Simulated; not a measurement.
**Debugging a calculation of P**

Someone meant to compute P with PBE, plane waves and PAW and wrote this input.

```yaml
crystal:
  lattice:
    - [2.4246941115, 0.0, 0.0]
    - [0.0, 2.4385351442, 0.0]
    - [-0.0203144631, 0.0, 4.8524328982]
  atoms:
    - { symbol: P, position: [0.99999997, 0.0, 0.25057464] }
    - { symbol: P, position: [3.0e-08, 0.0, 0.74942536] }
basis:
  ecutwfc: 420
kpoints:
  mp_grid: { grid: [18, 18, 10] }
hamiltonian:
  xc: pbe
scf:
  occupations: { method: fixed }
output:
  forces: true
  stress: true
  eigenvalues: true
```

Command:

```bash
dft run input.yaml --threads 2 --pin off --max-ram 2560MiB --backend cpu --events-out ev --progress --plain --runs-dir out
```

From the log (HF is the Harris–Foulkes energy, dr2 the density residual in eV):

```text
Pseudopotential: P, paw, valence charge 5, recommended cutoff 420 eV (normal)
Crystal: 2 atoms, lattice volume = 28.691 Å³
Basis set: ecut = 420 eV, 545 PW (Γ), exchange–correlation on 36×36×72 points (8 copies of the dense FFT grid, shifted against one another)
Bands: 9, of which v1, the nominal top of the filled ones, is band 5 counted from 1 (4 counted from 0)
Symmetry: 4 space group operations
Space group: P2/m (ITA 10), of the structure as read, at distance tolerance 3.1e-5 Å
k-points: 920 of 3240
Initial density: superposition of atomic densities, corrected by the library's trained network
SCF iter   1: HF=-1509.308347 eV  Δρ=4.05e-3  dr2=7.70e-3
SCF iter   2: HF=-1509.309120 eV  Δρ=4.49e-3  dr2=2.05e-2
SCF iter   3: HF=-1509.306899 eV  Δρ=1.77e-3  dr2=2.61e-3
SCF iter   4: HF=-1509.306517 eV  Δρ=6.54e-4  dr2=3.61e-4
SCF iter   5: HF=-1509.306468 eV  Δρ=1.05e-4  dr2=7.73e-6
SCF iter   6: HF=-1509.306465 eV  Δρ=3.91e-5  dr2=1.38e-6
SCF iter   7: HF=-1509.306465 eV  Δρ=1.32e-5  dr2=1.69e-7
SCF iter   8: F=-1509.306465 eV  HF=-1509.306465 eV  Δρ=6.23e-7  dr2=2.39e-10
SCF 1 converged in 8 iterations: F = -1509.306465 eV  dr2 = 2.39e-10
SCF converged after 8 iterations
Free energy (F): -1509.306465 eV
E sigma→0 (E₀):  -1509.306465 eV
Fermi energy:    17.283588 eV
--- Forces (eV/Å), atoms counted from 1 ---
  atom   1  P     -0.00196685     0.00000000     0.57251542
  atom   2  P      0.00196685     0.00000000    -0.57251542
--- Stress (GPa, compression-positive) ---
        3.974433       0.000000      -3.329660
        0.000000       7.221938       0.000000
       -3.329660       0.000000      11.349499
  P = ⅓ Tr σ = 7.5153 GPa (75.153 kbar)
```

Problem. What is the cause?
A. Too few SCF iterations allowed
B. A Hubbard U on a species that isn't in the cell
C. An atom listed twice
D. Fixed occupations on a metal
E. A relaxation cut at too few steps

Solution. D. Bands cross the Fermi level, so no fixed count of filled bands holds at every k-point. The cure is a smearing.

Mended input, as a difference:

```diff
 scf:
-  occupations: { method: fixed }
+  occupations: { method: gaussian, width: 0.1 }
```

With the mended input the run converges and gives a pressure of 2.57 GPa, a largest force of 0.005 eV/Å, no gap. The faulty run's energy lay 923 meV per atom higher. The faulty run also carried warnings: band overlap at count; metallic iterate.

The mended run took 18 s on 2 threads of Arm Neoverse N1, with other jobs on the host, peak memory 0.49 GiB.

This simple cubic form isn't the element's structure at ambient conditions.